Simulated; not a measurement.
Input and command of a plane-wave DFT calculation:

```yaml
crystal:
  lattice:
    - [2.8673968851, 0.0, 0.0]
    - [-1.4336984426, 2.4832257127, 0.0]
    - [0.0, 0.0, 29.7663340235]
  atoms:
    - { symbol: O, position: [0.9966341258, 0.9932682517, 0.4682328553] }
    - { symbol: Ni, position: [0.3299656557, 0.6599313113, 0.5] }
    - { symbol: O, position: [0.6632971855, 0.326594371, 0.5317671447] }
  periodic: [true, true, false]
basis:
  ecutwfc: 420
kpoints:
  mp_grid: { grid: [12, 12, 1] }
  band_path:
    path:
      - [0, 0, 0]
      - [0.5, 0, 0]
      - [0.3333333333333, 0.3333333333333, 0]
      - [0, 0, 0]
    npoints: 8
hamiltonian:
  xc: pbe
  dispersion: d3bj
scf:
  occupations: { method: gaussian, width: 0.02 }
output:
  forces: true
  stress: true
  eigenvalues: true
  write_density: true
  write_potential: true
  elf: true
  volumetric_format: npy
relax:
  adjacent_minimum: "off"
  f_tol: 0.01
  max_steps: 40
```

```bash
dft run input.yaml --threads 2 --pin off --max-ram 5120MiB --backend cpu --events-out ev --progress --plain --runs-dir out
```

Processor: Intel(R) Xeon(R) 6975P-C (Granite Rapids), 2 threads, on a host shared with other jobs.

Question: Estimate time, memory and problem size.

Answer: About 9.2 s on 2 threads of Intel(R) Xeon(R) 6975P-C (Granite Rapids) (shared host), peak memory 0.52 GiB. It solves 19 bands at 19 k points (the mesh reduced by symmetry) with about 4167 plane waves, in 25 SCF iterations over 4 ionic steps.
